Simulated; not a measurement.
A relaxation computed with an electronic-structure code, from input to last step.

```yaml
crystal:
  lattice:
    - [-2.8936900806, 2.8936900806, 4.8124795629]
    - [2.8936900806, -2.8936900806, 4.8124795629]
    - [2.8936900806, 2.8936900806, -4.8124795629]
  atoms:
    - { symbol: Ge, position: [0.75, 0.25, 0.5] }
    - { symbol: Ge, position: [0.0, 0.0, 0.0] }
    - { symbol: Se, position: [0.6267139431, 0.625, 0.5017139431] }
    - { symbol: Se, position: [0.375, 0.8767139431, 0.0017139431] }
    - { symbol: Se, position: [0.875, 0.3732860569, 0.9982860569] }
    - { symbol: Se, position: [0.1232860569, 0.125, 0.4982860569] }
basis:
  ecutwfc: 420
kpoints:
  mp_grid: { grid: [6, 6, 6] }
hamiltonian:
  xc: pbe
scf:
  occupations: { method: gaussian, width: 0.02 }
output:
  forces: true
  stress: true
  eigenvalues: true
relax:
  adjacent_minimum: "off"
  f_tol: 0.01
  max_steps: 30
  cell: { stress_tol: 0.1, fix: [volume] }
```

```bash
dft run input.yaml --threads 1 --pin off --max-ram 2560MiB --backend cpu --events-out ev --progress --plain --runs-dir out
```

The calculation used DFT PBE, scalar-relativistic, plane waves, PAW.

The volume is held at 0.91 times that of the relaxed cell.

Of 5 frames 4 are shown, positions in Å and forces in eV/Å; the SCF threshold varies from step to step. Steps run on the plane waves of an earlier cell, with a Pulay correction in the pressure. The basis is chosen afresh for the last frame, the zero of the energies, and at times for earlier ones too; energy and pressure step there, also at an unchanged geometry.

```xyz
6
Lattice="-2.8937 2.8937 4.8125 2.8937 -2.8937 4.8125 2.8937 2.8937 -4.8125" Properties=species:S:1:pos:R:3:forces:R:3 pbc="T T T" step=1 free_energy_over_end_meV_per_atom=3.43 pressure_GPa=2.97
Ge    0.0000    2.8937    2.4062    0.0000    0.0000    0.0000
Ge    0.0000    0.0000    0.0000    0.0000    0.0000    0.0000
Se    1.4468    1.4568    3.6094    0.0000   -0.2871    0.0000
Se    1.4568   -1.4468    6.0156   -0.2871    0.0000    0.0000
Se    1.4369    4.3405    1.2031    0.2871    0.0000    0.0000
Se    1.4468    1.4369   -1.2031    0.0000    0.2871    0.0000
6
Lattice="-2.8911 2.8911 4.8212 2.8911 -2.8911 4.8212 2.8911 2.8911 -4.8212" Properties=species:S:1:pos:R:3:forces:R:3 pbc="T T T" step=2 free_energy_over_end_meV_per_atom=0.34 pressure_GPa=1.82
Ge    0.0000    2.8911    2.4106    0.0000    0.0000    0.0000
Ge    0.0000    0.0000    0.0000    0.0000    0.0000    0.0000
Se    1.4455    1.4224    3.6159    0.0000    0.0003    0.0000
Se    1.4224   -1.4455    6.0265    0.0003    0.0000    0.0000
Se    1.4687    4.3366    1.2053   -0.0003    0.0000    0.0000
Se    1.4455    1.4687   -1.2053    0.0000   -0.0003    0.0000
6
Lattice="-2.8859 2.8859 4.8384 2.8859 -2.8859 4.8384 2.8859 2.8859 -4.8384" Properties=species:S:1:pos:R:3:forces:R:3 pbc="T T T" step=3 free_energy_over_end_meV_per_atom=0.22 pressure_GPa=1.78
Ge    0.0000    2.8859    2.4192    0.0000    0.0000    0.0000
Ge    0.0000    0.0000    0.0000    0.0000    0.0000    0.0000
Se    1.4430    1.4175    3.6288    0.0000    0.0019    0.0000
Se    1.4175   -1.4430    6.0480    0.0019    0.0000    0.0000
Se    1.4684    4.3289    1.2096   -0.0019    0.0000    0.0000
Se    1.4430    1.4684   -1.2096    0.0000   -0.0019    0.0000
6
Lattice="-2.8631 2.8631 4.9157 2.8631 -2.8631 4.9157 2.8631 2.8631 -4.9157" Properties=species:S:1:pos:R:3:forces:R:3 pbc="T T T" step=5 free_energy_over_end_meV_per_atom=0.00 pressure_GPa=1.66
Ge    0.0000    2.8631    2.4579    0.0000    0.0000    0.0000
Ge    0.0000    0.0000    0.0000    0.0000    0.0000    0.0000
Se    1.4316    1.3967    3.6868    0.0000    0.0019    0.0000
Se    1.3967   -1.4316    6.1447    0.0019    0.0000    0.0000
Se    1.4665    4.2947    1.2289   -0.0019    0.0000    0.0000
Se    1.4316    1.4665   -1.2289    0.0000   -0.0019    0.0000
```

It took 51 s on 1 thread of Intel(R) Xeon(R) 6975P-C (Granite Rapids), with other jobs on the host, peak memory 0.57 GiB.